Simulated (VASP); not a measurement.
# GaAs (P6_3mc) in VASP: Born charges and dielectric tensor with LDA

Aim: the Born charges and dielectric tensor of GaAs with LDA.

All numbers are computed with VASP 6.6.1; they aren't measurements. Logs are shortened: lines on timing, memory, paths and dates and some standing lists are left out, and cuts for length are marked.

**1. The structure**

The structure is hexagonal, space group P6_3mc (No. 186). The conventional cell has a = 3.994 Å, b = 3.994 Å, c = 6.586 Å, α = 90.00°, β = 90.00°, γ = 120.00°. Around Ga (site symmetry 3m) lie 4 As at 2.45 to 2.46 Å. As (site symmetry 3m) is surrounded by 4 Ga at 2.45 to 2.46 Å.

Measurements of this composition are mostly on another form, of space group No. 216.

**2. Born charges and dielectric tensor, LDA**

The input, INCAR:

```
SYSTEM = GaAs
ALGO = Normal ; EDIFF = 1E-8
ENCUT = 600 ; IBRION = 8
ISIF = 2 ; ISMEAR = 0
LASPH = .TRUE. ; LCHARG = .FALSE.
LEPSILON = .TRUE. ; LREAL = .FALSE.
LWAVE = .FALSE. ; NELM = 100
NSW = 1 ; PREC = Accurate
SIGMA = 0.02
```

The input, KPOINTS:

```
k-points
0
G
  12 12 6
  0 0 0
```

The input, POSCAR:

```
GaAs
1.0
    3.9935904400      0.0000000000      0.0000000000
   -1.9967952200      3.4585507800      0.0000000000
    0.0000000000      0.0000000000      6.5861091900
Ga As
2 2
Direct
    0.3333333300      0.6666666700      0.9999841000
    0.6666666700      0.3333333300      0.4999841000
    0.3333333300      0.6666666700      0.3740159000
    0.6666666700      0.3333333300      0.8740159000
```

Potentials or basis: VASP PAW LDA potentials, release 64 (Ga_d, As).

Launch:

```sh
$ cat potpaw_LDA.64/Ga_d/POTCAR potpaw_LDA.64/As/POTCAR > POTCAR
$ mpirun -np 1 vasp_std > vasp.out
```

OUTCAR:

```text
SYSTEM = GaAs
   EDIFF = 1E-8
   ENCUT = 600
   IBRION = 8
   ISIF = 2
   ISMEAR = 0
   LASPH = .TRUE.
   LEPSILON = .TRUE.
   LREAL = .FALSE.
   NELM = 100
   NSW = 1
   PREC = Accurate

 ion  position               nearest neighbor table
   1  0.333  0.667  1.000-   4 2.45   4 2.45   4 2.45   3 2.46
   2  0.667  0.333  0.500-   3 2.45   3 2.45   3 2.45   4 2.46
   3  0.333  0.667  0.374-   2 2.45   2 2.45   2 2.45   1 2.46
   4  0.667  0.333  0.874-   1 2.45   1 2.45   1 2.45   2 2.46

  LATTYP: Found a hexagonal cell.
 ALAT       =     3.9935904400
 C/A-ratio  =     1.6491699109

  Lattice vectors:

 A1 = (   3.9935904400,   0.0000000000,   0.0000000000)
 A2 = (  -1.9967952200,   3.4585507800,   0.0000000000)
 A3 = (   0.0000000000,   0.0000000000,   6.5861091900)

Analysis of symmetry for initial positions (statically):
=====================================================================
 Subroutine PRICEL returns:
 Original cell was already a primitive cell.

 Routine SETGRP: Setting up the symmetry group for a
 hexagonal supercell.

 Subroutine GETGRP returns: Found 12 space group operations
 (whereof  6 operations were pure point group operations)
 out of a pool of 24 trial point group operations.

The static configuration has the point symmetry C_3v.
 The point group associated with its full space group is C_6v.

Analysis of symmetry for dynamics (positions and initial velocities):
=====================================================================
 Subroutine PRICEL returns:
 Original cell was already a primitive cell.

 Routine SETGRP: Setting up the symmetry group for a
 hexagonal supercell.

 Subroutine GETGRP returns: Found 12 space group operations
 (whereof  6 operations were pure point group operations)
 out of a pool of 24 trial point group operations.

The dynamic configuration has the point symmetry C_3v.
 The point group associated with its full space group is C_6v.

 Subroutine INISYM returns: Found 12 space group operations
 (whereof  6 operations are pure point group operations),
 and found     1 'primitive' translations

----------------------------------------------------------------------------------------

                                     Primitive cell

  volume of cell :      90.9676

  direct lattice vectors                    reciprocal lattice vectors
     3.993590440  0.000000000  0.000000000     0.250401240  0.144569223  0.000000000
    -1.996795220  3.458550780  0.000000000     0.000000000  0.289138447  0.000000000
     0.000000000  0.000000000  6.586109190     0.000000000  0.000000000  0.151834713

  length of vectors
     3.993590440  3.993590446  6.586109190     0.289138447  0.289138447  0.151834713

  position of ions in fractional coordinates (direct lattice)
     0.333333330  0.666666670  0.999984100
     0.666666670  0.333333330  0.499984100
     0.333333330  0.666666670  0.374015900
     0.666666670  0.333333330  0.874015900

  ion indices of the primitive-cell ions
   primitive index   ion index
                 1           1
                 2           2
                 3           3
                 4           4

----------------------------------------------------------------------------------------

 KPOINTS: k-points

Automatic generation of k-mesh.
 Grid dimensions read from file:
 generate k-points for:   12   12    6

 Generating k-lattice:

[... 751 lines left out ...]

 Free energy of the ion-electron system (eV)
  ---------------------------------------------------
  ---------------------------------------------------
  free energy    TOTEN  =        -8.71988912 eV

  energy without entropy =       -8.71988912

------------------------ aborting loop because EDIFF is reached ----------------------------------------

--------------------------------------- Ionic step        2  -------------------------------------------

------------------------ aborting loop because EDIFF is reached ----------------------------------------

--------------------------------------- Ionic step        3  -------------------------------------------

------------------------ aborting loop because EDIFF is reached ----------------------------------------

 PIEZOELECTRIC TENSOR FIELD DIRECTION 3  (e Angst)
 -----------------------------------------------------------------------------
     2.42378  0.00000  0.00000           (  0.02408  0.00000  0.00000)
     0.00000  2.42378  0.00000           (  0.00000  0.02408  0.00000)
     0.00000  0.00000 -5.76828           (  0.00000  0.00000 -0.04120)

 PIEZOELECTRIC TENSOR FIELD DIRECTION 3  (C/m^2)
 -----------------------------------------------------------------------------
     0.42689  0.00000  0.00000
     0.00000  0.42689  0.00000
     0.00000  0.00000 -1.01595

[... ionic steps 4 to 9 ...]

--------------------------------------- Ionic step       10  -------------------------------------------

------------------------ aborting loop because EDIFF is reached ----------------------------------------

[... ionic steps 11 to 11 ...]

--------------------------------------- Ionic step       12  -------------------------------------------

 Free energy of the ion-electron system (eV)
  ---------------------------------------------------
  ---------------------------------------------------
  free energy    TOTEN  =        -0.05588131 eV

  energy without entropy =       -0.05588131

------------------------ aborting loop because EDIFF is reached ----------------------------------------

 INTERNAL STRAIN TENSOR  FOR ION    3  DIRECTION 3   (eV/Angst):
 -----------------------------------------------------------------------------
     3.88398  0.00000  0.00000
     0.00000  3.88398 -0.00000
     0.00000  0.00000 -6.75023

 MACROSCOPIC STATIC DIELECTRIC TENSOR (including local field effects in DFT)
 ------------------------------------------------------
          34.822526    -0.000000     0.000000
          -0.000000    34.822526     0.000000
           0.000000     0.000000    19.729959
 ------------------------------------------------------

 PIEZOELECTRIC TENSOR (including local field effects)  for field in x, y, z        (e  Angst)
          XX          YY          ZZ          XY          YZ          ZX
  --------------------------------------------------------------------------------
  x     0.00000     0.00000     0.00000    -0.00000     0.00000     3.02358
  y     0.00000    -0.00000     0.00000     0.00000     3.02358     0.00000
  z     2.42378     2.42378    -5.76828     0.00000     0.00000     0.00000

 PIEZOELECTRIC TENSOR (including local field effects)  for field in x, y, z        (C/m^2)
          XX          YY          ZZ          XY          YZ          ZX
  --------------------------------------------------------------------------------
  x     0.00000     0.00000     0.00000    -0.00000     0.00000     0.53253
  y     0.00000    -0.00000     0.00000     0.00000     0.53253     0.00000
  z     0.42689     0.42689    -1.01595     0.00000     0.00000     0.00000

 BORN EFFECTIVE CHARGES (including local field effects) (in |e|, cummulative output)
 ---------------------------------------------------------------------------------
 ion    1
    1     1.94611     0.00000     0.00000
    2     0.00000     1.94611     0.00000
    3     0.00000    -0.00000     2.25078
 ion    2
    1     1.94611    -0.00000     0.00000
    2     0.00000     1.94611     0.00000
    3     0.00000    -0.00000     2.25078
 ion    3
    1    -1.94611    -0.00000     0.00000
    2     0.00000    -1.94611    -0.00000
    3     0.00000     0.00000    -2.25078
 ion    4
    1    -1.94611     0.00000     0.00000
    2    -0.00000    -1.94611     0.00000
    3     0.00000     0.00000    -2.25078

 INTERNAL STRAIN TENSOR FOR ION    4 for displacements in x,y,z  (eV/Angst):
          X           Y           Z          XY          YZ          ZX
  --------------------------------------------------------------------------------
  x    -0.00000     0.00000    -0.00000     6.16654    -0.00000     4.50825
  y     6.16654    -6.16654     0.00000     0.00000     3.94958     0.00000
  z     3.88398     3.88398    -6.75023     0.00000     0.00000     0.00000

 SECOND DERIVATIVES (NOT SYMMETRIZED)
 ------------------------------------
               1X          1Y          1Z          2X          2Y          2Z          3X          3Y          3Z          4X          4Y          4Z
  1X    -8.638574   -0.000000    0.000000   -0.394247   -0.000000    0.000000    0.663103    0.000000    0.000000    8.369718    0.000000    0.000000
  1Y     0.000000   -8.638574    0.000000    0.000000   -0.394247    0.000000   -0.000000    0.663103    0.000000    0.000000    8.369718    0.000000
  1Z     0.000000    0.000000  -10.328499    0.000000    0.000000    1.524681    0.000000    0.000000    5.092054   -0.000000   -0.000000    3.711764
  2X    -0.394247    0.000000   -0.000000   -8.638574   -0.000000    0.000000    8.369718    0.000000    0.000000    0.663103    0.000000    0.000000
  2Y    -0.000000   -0.394247    0.000000   -0.000000   -8.638574    0.000000   -0.000000    8.369718   -0.000000    0.000000    0.663103   -0.000000
  2Z     0.000000   -0.000000    1.524681   -0.000000    0.000000  -10.328499    0.000000    0.000000    3.711764    0.000000   -0.000000    5.092054
  3X     0.659550    0.000000    0.000000    8.364807   -0.000000    0.000000   -9.006095    0.000000    0.000000   -0.018263    0.000000    0.000000
  3Y     0.000000    0.659550    0.000000   -0.000000    8.364807    0.000000    0.000000   -9.006095    0.000000    0.000000   -0.018263    0.000000
  3Z     0.000000   -0.000000    5.086622    0.000000    0.000000    3.734745    0.000000    0.000000  -10.803325    0.000000    0.000000    1.981958
  4X     8.364807    0.000000   -0.000000    0.659550   -0.000000   -0.000000   -0.018263    0.000000    0.000000   -9.006095    0.000000    0.000000
  4Y     0.000000    8.364807    0.000000    0.000000    0.659550    0.000000    0.000000   -0.018263    0.000000    0.000000   -9.006095    0.000000
  4Z     0.000000    0.000000    3.734745    0.000000    0.000000    5.086622    0.000000    0.000000    1.981958    0.000000   -0.000000  -10.803325

 Eigenvectors and eigenvalues of the dynamical matrix
 ----------------------------------------------------

   1 f  =    7.816698 THz    49.113762 2PiTHz  260.736981 cm-1    32.327251 meV
             X         Y         Z           dx          dy          dz
     -0.000000  2.305701  6.586004    -0.000000   -0.509021    0.000000
      1.996795  1.152850  3.292950    -0.000000   -0.509021    0.000000
     -0.000000  2.305701  2.463310     0.000000    0.490813   -0.000000
      1.996795  1.152850  5.756364     0.000000    0.490813   -0.000000
[... 71 lines left out ...]
  12 f/i=    0.003842 THz     0.024142 2PiTHz    0.128164 cm-1     0.015890 meV
             X         Y         Z           dx          dy          dz
     -0.000000  2.305701  6.586004     0.000000    0.000000   -0.491185
      1.996795  1.152850  3.292950     0.000000    0.000000   -0.491185
     -0.000000  2.305701  2.463310     0.000000    0.000000   -0.508662
      1.996795  1.152850  5.756364     0.000000    0.000000   -0.508662

--------------------------------------------------------------------------------------------------------

 MACROSCOPIC STATIC DIELECTRIC TENSOR IONIC CONTRIBUTION
 ------------------------------------------------------
           1.668884    -0.000000     0.000000
          -0.000000     1.668884     0.000000
           0.000000     0.000000     2.287031
 ------------------------------------------------------

 ELASTIC MODULI CONTR FROM IONIC RELAXATION (kBar)
 Direction    XX          YY          ZZ          XY          YZ          ZX
 --------------------------------------------------------------------------------
 XX        -210.6956     90.0297    104.8523     -0.0000     -0.0000     -0.0000
 YY          90.0297   -210.6956    104.8523     -0.0000      0.0000      0.0000
 ZZ         104.8523    104.8523   -182.2223      0.0000      0.0000      0.0000
 XY          -0.0000     -0.0000      0.0000   -150.3626      0.0000      0.0000
 YZ           0.0000     -0.0000      0.0000      0.0000    -60.6921      0.0000
 ZX          -0.0000      0.0000      0.0000     -0.0000      0.0000    -77.5023
 --------------------------------------------------------------------------------

 PIEZOELECTRIC TENSOR IONIC CONTR  for field in x, y, z        (C/m^2)
          XX          YY          ZZ          XY          YZ          ZX
  --------------------------------------------------------------------------------
  x    -0.00000     0.00000     0.00000    -0.00000     0.00000    -0.33841
  y     0.00000     0.00000     0.00000     0.00000    -0.29947     0.00000
  z    -0.34953    -0.34953     0.60745    -0.00000    -0.00000    -0.00000
```

Wall time 2.2 h (1 thread of Intel Xeon Platinum 8375C at 2.90GHz (Ice Lake), shared host); peak memory 2 GiB.

What came out:

* Band gap on the k mesh: 0.29 eV, direct
* Electronic dielectric tensor (diagonal): 34.82, 34.82, 19.73
* Born charges (mean of the diagonal): Ga +2.05; As -2.05 e
* Highest phonon frequency at Γ, LO-TO splitting left out: 261 cm⁻¹

Levels at points of the mesh, in eV from the valence-band top:
```tsv
k point	band 14	band 15	band 16	band 17	band 18	band 19	band 20	band 21	band 22
(0.00, 0.00, 0.00)	-1.25	-1.25	-0.19	0.00	0.00	0.29	0.57	3.42	3.42
(0.50, 0.00, 0.00)	-5.90	-4.14	-2.73	-2.45	-1.23	1.21	2.18	3.69	4.50
(0.00, 0.00, 0.50)	-4.32	-0.71	-0.71	-0.71	-0.71	1.30	1.30	4.24	4.24
(0.50, 0.00, 0.50)	-6.79	-2.23	-2.23	-2.10	-2.10	1.16	1.16	2.84	2.84
```

Phonon frequencies in cm⁻¹ (negative: imaginary):
| q point | frequencies |
| --- | --- |
| (0.000, 0.000, 0.000) | 0 0 0 58 58 203 227 248 248 258 261 261 |

Electronic dielectric tensor:
```
34.82  0.00  0.00
 0.00 34.82  0.00
 0.00  0.00 19.73
```

Born effective charge tensors (e):
atom 1, Ga
```
1.95 0.00 0.00
0.00 1.95 0.00
0.00 0.00 2.25
```
atom 2, Ga
```
1.95 0.00 0.00
0.00 1.95 0.00
0.00 0.00 2.25
```
atom 3, As
```
-1.95  0.00  0.00
 0.00 -1.95  0.00
 0.00  0.00 -2.25
```
atom 4, As
```
-1.95  0.00  0.00
 0.00 -1.95  0.00
 0.00  0.00 -2.25
```

Caveat: the gap is small at this level, which inflates the dielectric constant.
